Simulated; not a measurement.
Ti2GeC:

```
Ge Ti C
1.0
     3.08729    0.00000    0.00000
    -1.54365    2.67367    0.00000
     0.00000    0.00000   12.91561
Ge Ti C
2 4 2
Cartesian
  0.0000 1.7824 9.6867
  1.5436 0.8912 3.2289
  1.5436 0.8912 11.7617
  0.0000 1.7824 1.1539
  0.0000 1.7824 5.3039
  1.5436 0.8912 7.6117
  0.0000 0.0000 0.0000
  0.0000 0.0000 6.4578
```

The cell is a database's computed one.

Base run:

| Property | Result |
| --- | --- |
| Program | unnamed code |
| Functional | r2SCAN |
| Potentials or basis | built-in PAW |
| Cutoff | 500 eV (not typed: the program's choice for these potentials) |
| k mesh | 10 × 10 × 2 |
| Occupations | fermi-dirac, width 0.05 eV |
| Spin | no spin polarisation |

Its results: band gap on the k mesh none (metal or under the smearing width); pressure -0.4 GPa; largest force 0.139 eV/Å.

Task: The run is repeated on the same cell with these changes: functional from r2SCAN to LDA; cutoff from 500 eV (not typed: the program's choice for these potentials) to 420 eV (not typed: the program's choice for these potentials). What comes out?

Result: Band gap on the k mesh none (metal or under the smearing width); pressure -8.7 GPa; largest force 0.397 eV/Å.

Caveats: the PAW data sets come from PBE, with cores solved anew for the run's functional, which leaves a small shift of forces and pressure.

Wall-clock times with 8 atoms in the input: LDA band structure, 17 s; r2SCAN band structure, 27 s. They ran on 4 threads of Intel Xeon at 2.5 GHz (Skylake/Cascade Lake). Launch command: `dft run input.yaml --threads 4 --pin off --max-ram 11264MiB --backend cpu --events-out ev --progress --plain --runs-dir out`. This isn't a like-for-like benchmark. The hosts were shared with other jobs. The program was a development build.
